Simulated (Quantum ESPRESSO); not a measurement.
# AlIr under changes of volume

One of the cells (13.427 Å³/atom); the others are scaled copies at fixed shape and fractional positions:

```xyz
2
Lattice="2.9946 0.0000 0.0000 0.0000 2.9946 0.0000 0.0000 0.0000 2.9946" Properties=species:S:1:pos:R:3 pbc="T T T"
Ir    1.4973    1.4973    1.4973
Al    0.0000    0.0000    0.0000
```

The cell comes from a database or a generator and needn't be the stable form of this composition.

- Program: Quantum ESPRESSO 7.5
- Functional: PBEsol
- Potentials or basis: GBRV 1.5 PBEsol
- Cutoff: 612 eV
- Density cutoff: 4898 eV
- k mesh: 9 × 9 × 9
- Occupations: fermi-dirac, width 0.05 eV
- Spin: no spin polarisation

```csv
volume (Å³/atom),energy over the lowest point (meV/atom),pressure (GPa)
12.621,34.05,15.8
12.890,12.97,9.4
13.158,?,?
13.427,0.00,-1.3
13.695,6.08,-5.9
13.964,19.36,-9.9
14.232,39.08,-13.6
```

What does the run at 13.158 Å³/atom give?

Energy over the lowest point 1.98 meV/atom; pressure 3.7 GPa.

Worked out: A Birch-Murnaghan fit of order 3 (a polynomial in V^(-2/3)) to the other rows has its minimum at 13.35 Å³/atom with B0 = V·E''(V) = 246 GPa and B' = 4.5. It gives 2.00 meV/atom at 13.158 Å³/atom, against the run's 1.98, and -dE/dV = 3.8 GPa, against 3.7.

Energies are extrapolated to zero smearing.

Time and hardware: 7 timed runs behind this (PBEsol single point; inputs of 2 atoms) needed 6.2 to 7.7 s of wall time each (median 7 s), on 2 MPI ranks of Intel Xeon Platinum 8375C (Ice Lake). Launch command: `OMP_NUM_THREADS=1 mpirun -n 2 pw.x -nk 2 -in pw.in > pw.out`. The hosts were shared with other jobs, which can slow a run.
